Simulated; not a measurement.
Crystal: TiSi.

```
Ti Si
1.0
     3.79895    0.00000    0.00000
     0.00000    1.80670    2.13948
     0.00000   -1.80670    2.13948
Ti Si
1 1
Direct
  0.00000 0.04484 0.04484
  0.50000 0.55666 0.55666
```

The cell comes from a database or a generator and needn't be the stable form of this composition.

Base run:

```yaml
Program: an electronic-structure code
Functional: PBEsol
Potentials_or_basis: built-in PAW
Cutoff: "420 eV (not typed: the program's choice for these potentials)"
k_mesh: 7 × 10 × 10
Occupations: fermi-dirac, width 0.05 eV
Spin: no spin polarisation
```

Its results: band gap on the k mesh none (metal or under the smearing width); pressure -4.5 GPa; largest force 0.042 eV/Å.

Task: The run is repeated on the same cell with these changes: hubbard terms from none to Ti d U = 8 eV; hubbard projectors from none to ortho-atomic (the default). What comes out?

Result: Band gap on the k mesh none (metal or under the smearing width); pressure 17.8 GPa; largest force 0.120 eV/Å.

Caveats: the PAW data sets come from PBE, with cores solved anew for the run's functional, which leaves a small shift of forces and pressure; U without spin polarisation on a metal has little footing (some runs); the U is typed as a test and isn't derived for this compound (some runs).

Wall time of the runs with 2 atoms in the input: PBEsol single point, 3.7 s; PBEsol+U single point, 6.6 s. They ran on 2 threads of Arm Neoverse V1. Launch command: `dft run input.yaml --threads 2 --pin off --max-ram 5632MiB --backend cpu --events-out ev --progress --plain --runs-dir out`. Each time covers all that its run computed. The hosts were shared, so the times are rough. The program was a development build.
